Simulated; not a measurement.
# BaP2Rh2 under changes of volume

One of the cells (19.958 Å³/atom); the others are scaled copies at fixed shape and fractional positions:

```
CELL_PARAMETERS angstrom
-1.97503 1.97503 6.39543
1.97503 -1.97503 6.39543
1.97503 1.97503 -6.39543
ATOMIC_POSITIONS crystal
Ba 0.00000 0.00000 0.00000
Rh 0.25000 0.75000 0.50000
Rh 0.75000 0.25000 0.50000
P 0.34907 0.34907 0.00000
P 0.65093 0.65093 0.00000
```

The cell is a database's computed one.

| Quantity | Value |
| --- | --- |
| Program | unnamed code |
| Functional | PBE |
| Potentials or basis | built-in PAW |
| Cutoff | 420 eV (not typed: the program's choice for these potentials) |
| k mesh | 9 × 9 × 9 |
| Occupations | fermi-dirac, width 0.05 eV |
| Spin | no spin polarisation |

```csv
volume (Å³/atom),energy over the lowest point (meV/atom),pressure (GPa),largest force (eV/Å)
18.760,41.14,10.2,1.276
19.159,?,?,?
19.558,6.73,4.0,0.655
19.958,0.29,1.3,0.381
20.357,0.00,-1.0,0.128
20.756,5.22,-3.1,0.104
21.155,15.33,-4.9,0.318
```

Task: What does the run at 19.159 Å³/atom give?

Result: Energy over the lowest point 20.07 meV/atom; pressure 6.9 GPa; largest force 0.953 eV/Å.

Worked out: A Birch-Murnaghan fit of order 3 (a polynomial in V^(-2/3)) to the other rows has its minimum at 20.17 Å³/atom with B0 = V·E''(V) = 117 GPa and B' = 4.7 at fixed shape and positions, which overstates the stiffness. It gives 20.07 meV/atom at 19.159 Å³/atom, against the run's 20.07, and -dE/dV = 6.8 GPa, against 6.9.

Energies are extrapolated to zero smearing.

Caveats: forces of over 1 eV/Å show positions far from the minimum, so gaps and moduli don't describe the material at rest (some runs).

Timing: 7 timed runs behind this (PBE single point; inputs of 5 atoms) took 9.1 to 13 s of wall time each (median 12 s), on 2 threads of Intel Xeon at 2.7 GHz. Launch command: `dft run input.yaml --threads 2 --pin off --max-ram 5120MiB --backend cpu --events-out ev --progress --plain --runs-dir out`. The hosts were shared with other jobs. The program was a development build.
